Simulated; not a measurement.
# AgCl (Chlorargyrite): band structure with r2SCAN

**Experimental background.**

From a printed reference work, data compilation, for a bulk crystal of AgCl: band gap 3.249 eV (indirect).

AgCl (Chlorargyrite):

```xyz
2
Lattice="0.0000 2.7350 2.7350 2.7350 0.0000 2.7350 2.7350 2.7350 0.0000" Properties=species:S:1:pos:R:3 pbc="T T T"
Ag    0.0000    0.0000    0.0000
Cl    2.7350    2.7350    2.7350
```

```
Program             : unnamed code
Task                : band structure
Functional          : r2SCAN
Potentials or basis : all-electron LAPW, scalar-relativistic
Cutoff              : 217 eV (chosen from the basis error)
Basis error allowed : 0.001 eV/atom
k mesh              : 8 × 8 × 8
Occupations         : fermi-dirac, width 0.05 eV
Spin                : no spin polarisation
```

- Pressure: 2.3 GPa
- Band gap on the k mesh: 1.48 eV, indirect (least direct gap 3.90 eV)
- Band gap along the path: 1.48 eV, indirect (least direct gap 3.72 eV)

Levels at the corners of the path, in eV from the valence-band top:
```tsv
point	band 15	band 16	band 17	band 18	band 19	band 20
Γ	-2.59	-2.57	-2.57	1.48	11.17	11.17
X	-2.11	-2.11	-1.96	2.90	8.25	9.44
W	-2.11	-2.06	-1.23	4.82	8.37	8.37
K	-1.99	-1.74	-1.13	4.18	7.71	8.75
Γ	-2.59	-2.57	-2.57	1.48	11.17	11.17
L	-1.89	0.00	0.00	4.62	7.47	8.15
U	-1.99	-1.74	-1.13	4.18	7.71	8.75
W	-2.11	-2.06	-1.23	4.82	8.37	8.37
```

Run time: 10 s on 1 thread of AMD EPYC 7R43 64-Core Processor (Zen 3), on a shared host, peak memory 0.38 GiB.

A measured gap of AgCl is 3.249 eV (indirect; a printed reference work, data compilation); the calculated 1.48 eV misses it by -1.77 eV. So large a miss can be the level of theory's own, or it may mean another phase, state or a wrong row. Spin-orbit coupling on Ag is left out. The value is that of r2SCAN, without temperature or zero-point motion.
